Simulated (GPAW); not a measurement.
Ir:

```
Ir
1.0
     0.00000    1.91560    1.91560
     1.91560    0.00000    1.91560
     1.91560    1.91560    0.00000
Ir
1
Direct
  0.00000 0.00000 0.00000
```

| Property | Result |
| --- | --- |
| Program | GPAW 26.7.0 |
| Task | relaxation of cell and atoms |
| Functional | PBE |
| Potentials or basis | GPAW PAW data sets (gpaw-data 1.2.1) |
| Cutoff | 600 eV |
| Basis | pw |
| k mesh | 12 × 12 × 12 |
| Occupations | fermi-dirac, width 0.05 eV |
| Spin | no spin polarisation |

At the start: pressure 9.8 GPa; volume 14.06 Å³/atom.

Q: How do energy, volume and symmetry change on relaxing?

A: Over 3 steps the energy falls by 11.5 meV/atom and the volume is 14.44 Å³/atom (+2.7 %); space group Fm-3m (No. 225, to 0.05 Å).

The path:
```tsv
step	energy change (eV)	largest force (eV/Å)	pressure (GPa)	volume (Å³)
1	0.0000	0.0000	9.85	14.06
2	-0.0098	0.0000	-3.66	14.59
3	-0.0115	0.0000	-0.15	14.44
```

Final structure:
```
CELL_PARAMETERS angstrom
0.00000 1.93275 1.93275
1.93275 0.00000 1.93275
1.93275 1.93275 0.00000
ATOMIC_POSITIONS crystal
Ir 0.00000 0.00000 0.00000
```

Caveat: the real-space grid changes only in steps as the cell moves.

Time and hardware: the PBE cell relaxation behind this needed 23 s of wall time on one thread of Intel Xeon Platinum 8488C (Sapphire Rapids). The host was shared, so the time is rough.
